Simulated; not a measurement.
MnO: the effect of functional

The system is MnO.

```
Mn O
1.0
     0.00000    2.20898    2.20898
     2.20898    0.00000    2.20898
     2.20898    2.20898    0.00000
Mn O
1 1
Direct
  0.00000 0.00000 0.00000
  0.50000 0.50000 0.50000
```

The cell is a database's computed one.

The cell isn't the ideal one: volume scaled by 0.98.

Alike in all runs:

```yaml
Program: an electronic-structure code
Task: single point
Potentials_or_basis: all-electron LAPW, scalar-relativistic
Basis_error_allowed: 0.001 eV/atom
k_mesh: 10 × 10 × 10
Occupations: fermi-dirac, width 0.05 eV
Spin: collinear spin, ferromagnetic start
Starting_moments: "[4.0, 0.0] μB"
```

```tsv
functional	cutoff	pressure (GPa)	moment (μB)
LDA	328 eV (chosen from the basis error)	?	?
PBEsol	329 eV (chosen from the basis error)	-5.8	4.68
r2SCAN	329 eV (chosen from the basis error)	3.5	4.99
```

What does the run with functional LDA give?

Pressure -15.2 GPa; moment 4.53 μB.

Caveats: a cell with one magnetic atom can't hold antiferromagnetic order, which such compounds often take.

Runs at the PBE level aren't shown here.

Wall time of the runs with 2 atoms in the input: LDA single point, 8 s; PBEsol single point, 8.5 s; r2SCAN single point, 16 s. They ran on 2 threads of Intel Xeon at 2.6 GHz (Ice Lake). This isn't a like-for-like benchmark. The hosts were shared, so the times are rough. The program was a development build.
